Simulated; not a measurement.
# CaGaSnH: what symmetry allows forces and stress to be

```yaml
crystal:
  lattice:
    - [4.38520, 0.00000, 0.00000]
    - [-2.19260, 3.79769, 0.00000]
    - [0.00000, 0.00000, 4.96790]
  atoms:
    - { symbol: Ca, position: [0.33333, 0.66667, 0.00000] }
    - { symbol: Ga, position: [0.00000, 0.00000, 0.61640] }
    - { symbol: Sn, position: [0.66667, 0.33333, 0.49179] }
    - { symbol: H, position: [0.00000, 0.00000, 0.96400] }
```

Method: DFT PBE, scalar-relativistic, plane waves, PAW.

Settings: cutoff 420 eV, Γ-centred mesh 9×9×8 on the computed 4-atom cell, Gaussian smearing of 0.05 eV; no spin polarisation.

This distorted cell has space group P3m1, with 6 operations.

Without a calculation: in which directions can each atom feel a force?

A force must be left unchanged by every operation that keeps its atom in place, so it lies in the space that those operations leave fixed. Atoms that the group maps onto each other feel forces of one size.
| atom | site symmetry | operations at the site | equivalent to atom | allowed force (Cartesian) |
| --- | --- | --- | --- | --- |
| Ca1 | 3m. | 6 | 1 | along (0.00, 0.00, 1.00) |
| Ga2 | 3m. | 6 | 2 | along (0.00, 0.00, 1.00) |
| Sn3 | 3m. | 6 | 3 | along (0.00, 0.00, 1.00) |
| H4 | 3m. | 6 | 4 | along (0.00, 0.00, 1.00) |

That leaves 4 independent force components of 12, tied by 1 condition that the forces sum to zero, so 3 remain. A relaxation in this cell that keeps the symmetry moves the atoms in these directions alone.

And the stress tensor?

It must be invariant under the point group, which leaves 2 independent components: yz, xz, xy vanish; xx = yy.

Do the computed values obey this?

Yes. Forces (eV/Å):
```
Ca1  0.000  0.000  0.336
Ga2  0.000  0.000  0.335
Sn3  0.000  0.000 -0.895
H4   0.000  0.000  0.224
```

Stress (GPa, compression positive, xx yy zz yz xz xy): 1.10 1.10 1.18 0.00 0.00 0.00. The program imposes the same operations on density, forces and stress, so this confirms the analysis and is no independent test of the calculation.

Timing: the PBE single point behind this (4 atoms in its input) took 21 s of wall time on one thread (processor not recorded). Launch command: `dft run input.yaml --threads 1 --pin off --max-ram 1331MiB --backend cpu --events-out ev --progress --plain --runs-dir out`. The program was a development build.
